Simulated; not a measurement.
# Field gradients of HfO2 with Si replacing Hf from run to run

Cell of run 1: a supercell of HfO2 (fluorite type, Fm-3m) built from a structure deposited in the COD, with all atoms left at the host's positions.

Space group Fm-3m (No. 225); a = 10.2300 Å.

```
site  Wyckoff  site symmetry       x       y       z
  Si       4a           m-3m  0.0000  0.0000  0.0000
 Hf2      24d           m.mm  0.2500  0.2500  0.0000
 Hf8       4b           m-3m  0.5000  0.5000  0.5000
  O9      32f            .3m  0.1250  0.1250  0.1250
 O12      32f            .3m  0.6250  0.3750  0.3750
```

One atom of each set is listed; the run and its k-mesh use a cell of 24 atoms with edges of 7.23, 7.23, 7.23 Å.

Relaxed positions (PBE, cell held):

Si (0.0000, 0.0000, 0.0000)
Hf2 (0.2500, 0.2500, 0.0000)
Hf8 (0.5000, 0.5000, 0.5000)
O9 (0.1200, 0.1200, 0.1200)
O12 (0.6262, 0.3738, 0.3738)

All runs are DFT with the program (plane waves and PAW, scalar-relativistic unless spin–orbit coupling is named, Γ-centred meshes, Fermi–Dirac smearing where given) in this cell.

Run 1: PBE, atoms at the host's positions; 420 eV, 3×3×3 k-points, smearing 0.01 eV.
Run 2: PBE, atoms relaxed; 420 eV, 3×3×3 k-points, smearing 0.01 eV.
Run 3: r2SCAN, at the relaxed atoms; 500 eV, 3×3×3 k-points, smearing 0.01 eV.

```
run  Hf2 V_zz (η)  O9 V_zz (η)  O12 V_zz (η)
  1  -3.14 (0.02)  4.84 (0.00)   0.75 (0.00)
  2   4.35 (0.69)  4.39 (0.00)   1.26 (0.00)
  3             ?            ?             ?
```

V_zz in 10²¹ V/m²; 3 of the 5 sets of like atoms are followed.

**Question.** Estimate the row of run 3.

**Answer.** Hf2: 4.33 (0.57); O9: 4.54 (0.00); O12: 1.26 (0.00). It lies nearest to run 2, from whose tensors on these sites it differs by 0.28 at most (largest principal value of the difference, on Hf2). Taken one at a time, the positions of the atoms (as given or relaxed) move the tensors on these sites by up to 2.80 (largest principal value of the change, on Hf2), the functional (r2SCAN with its higher cutoff) by 0.28 (Hf2). On some sites the largest principal value moves to another axis from run to run, and the sign of V_zz can flip with it. The defect's own atom has next to no gradient in any run.

The defect repeats with the cell of 24 atoms, so it feels its images: sites between two images don't show the values beside a lone defect, and zeros or small values of η there can come from the images' arrangement. This high-symmetry form of HfO2 is unstable when cold, to shifts of the oxygen columns, towards the tetragonal form. The symmetry of the cell holds that distortion back, wholly or in part, and it would change the field gradients, the more the larger the distortion. Without spin–orbit coupling the gradients at and beside Hf can be off by some per cent, at some sites by more. The relaxation keeps the site symmetry m-3m of the start, so the impurity can't leave its site; a start off the site could end lower. In run 1 the gap is small for the k-mesh or the smearing, and small gradients can still move by 0.1 × 10²¹ V/m² or more. In run 1 the atoms aren't at the calculated equilibrium (largest force 1.2 eV/Å). The cell keeps the host's lattice, at a calculated pressure of -7, -9, -15 GPa in runs 1, 2, 3.

Timing: 3 timed runs behind this (inputs of 24 atoms) needed 23 to 65 s of wall time each, on one thread of Arm Neoverse V2. Launch command: `dft run input.yaml --threads 1 --pin off --max-ram 3072MiB --backend cpu --events-out ev --progress --plain --runs-dir out`. The machines were shared, so the times are rough. The program was a development build.
